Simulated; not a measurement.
Level of theory: DFT PBE, scalar-relativistic, plane waves, PAW. Settings: cutoff 420 eV, Γ-centred meshes spaced at most about 0.3 Å⁻¹, and about 0.25 Å⁻¹ or finer for metals (2π included), Gaussian smearing. No spin polarisation.

Each guess is relaxed in cell and atoms at zero pressure, on a coarse mesh first where it starts far from rest and then on a converged one. The steps can't lower the symmetry of the start, but it can rise. Energies are static (0 K, no zero-point motion).

This guess for Ga2Pt isn't its lowest structure:

```cif
data_structure
_symmetry_space_group_name_H-M 'P 1'
_symmetry_Int_Tables_number 1
_cell_length_a 4.9655
_cell_length_b 4.9655
_cell_length_c 5.0496
_cell_angle_alpha 90.000
_cell_angle_beta 90.000
_cell_angle_gamma 90.000
_cell_volume 124.51
loop_
_atom_site_label
_atom_site_type_symbol
_atom_site_fract_x
_atom_site_fract_y
_atom_site_fract_z
_atom_site_occupancy
Ga1 Ga 0.17548 0.17548 0.74071 1
Ga2 Ga 0.82452 0.82452 0.74071 1
Ga3 Ga 0.32452 0.67548 0.24071 1
Ga4 Ga 0.67548 0.32452 0.24071 1
Pt1 Pt 0.00000 0.00000 0.09026 1
Pt2 Pt 0.50000 0.50000 0.59026 1
```

**Question.** What does it relax into?

**Answer.** P4_2nm at 20.8 Å³/atom → P4_2/mnm (rutile type) at 21.4 Å³/atom. Conventional cell: a = 6.153 Å, c = 3.385 Å. Ga is surrounded by 3 Pt at 2.48–2.52 Å; around Pt lie 6 Ga at 2.48–2.52 Å.

```cif
data_structure
_symmetry_space_group_name_H-M 'P 1'
_symmetry_Int_Tables_number 1
_cell_length_a 6.1534
_cell_length_b 6.1534
_cell_length_c 3.3854
_cell_angle_alpha 90.000
_cell_angle_beta 90.000
_cell_angle_gamma 90.000
_cell_volume 128.19
loop_
_atom_site_label
_atom_site_type_symbol
_atom_site_fract_x
_atom_site_fract_y
_atom_site_fract_z
_atom_site_occupancy
Ga1 Ga 0.28493 0.28493 0.00000 1
Ga2 Ga 0.21507 0.78493 0.50000 1
Ga3 Ga 0.71507 0.71507 0.00000 1
Ga4 Ga 0.78493 0.21507 0.50000 1
Pt1 Pt 0.00000 0.00000 0.00000 1
Pt2 Pt 0.50000 0.50000 0.50000 1
```

**Question.** Compare it with the lowest Ga2Pt structure at this level.

**Answer.** It lies 141 meV/atom above the lowest of the 6 forms computed, a structure that the Crystallography Open Database (COD) lists, of the fluorite type. Space group Fm-3m (No. 225), cubic, a = 6.009 Å. Ga is surrounded by 4 Pt at 2.60 Å and 6 Ga at 3.00 Å; Pt has 8 Ga at 2.60 Å. That form has 18.1 Å³/atom and no gap on its mesh, nor has the guess's end. Counting all near atoms (those within 1.25 times the shortest distance at each site; a plus sign parts nearer from farther groups), the guess's end has Ga 3, Pt 6 and the lowest form has Ga 4+6, Pt 8.

Spin–orbit coupling, which can matter for Pt, is left out. Some candidate types were left out of the draw beforehand, so a known form may be missing.
